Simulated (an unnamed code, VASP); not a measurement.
TiH: VASP beside the unnamed code

```
CELL_PARAMETERS angstrom
2.94749 0.00000 0.00000
0.00000 2.94749 0.00000
0.00000 0.00000 4.56814
ATOMIC_POSITIONS crystal
Ti 0.45000 0.00000 0.47500
Ti 0.00000 0.50000 0.00000
H 0.05000 0.00000 0.27500
H 0.00000 0.00000 0.75000
```

Change from the starting cell: shortest bond scaled by 0.8, LAPW.

Alike in both runs: task single point; functional LDA; k mesh 8 × 8 × 5; occupations fermi-dirac, width 0.05 eV; no spin polarisation.

|  | VASP | unnamed code |
| --- | --- | --- |
| version | VASP 6.6.1 | unnamed code |
| potentials or method | VASP PAW LDA potentials, release 64 (Ti_sv, H), cutoff 520 eV | all-electron LAPW, scalar-relativistic |

|  | VASP | unnamed code | unnamed code less VASP |
| --- | --- | --- | --- |
| pressure (GPa) | -1.5 | -1.6 | -0.13 |
| largest component of the traceless stress (GPa) | 11.09 | 11.02 | -0.064 |
| rms of the force components (eV/Å) | 2.000 | 1.990 | -0.0101 |

Atom by atom the forces differ by 0.010 eV/Å (rms over components). The unnamed code ran all-electron here, so the differences hold the error of VASP's frozen core and of both bases.

Caveats: forces of over 1 eV/Å show positions far from the minimum, so gaps and moduli don't describe the material at rest.

Cost of the runs:

|  | VASP | unnamed code |
| --- | --- | --- |
| wall time | not given | 28 s |
| run on | 1 core | 1 thread |
| processor | Intel Xeon 6975P-C (Granite Rapids) | AMD EPYC 9R45 (Zen 5) |
| launch command | `mpirun -np 1 vasp_std > vasp.out` | `dft run input.yaml --threads 1 --pin off --max-ram 3072MiB --backend cpu --events-out ev --progress --plain --runs-dir out` |

Each time is that of a single run on a host shared with other jobs, which can slow it. A run may also have computed things that aren't shown. The unnamed code was a development build. These times show the scale of the cost.
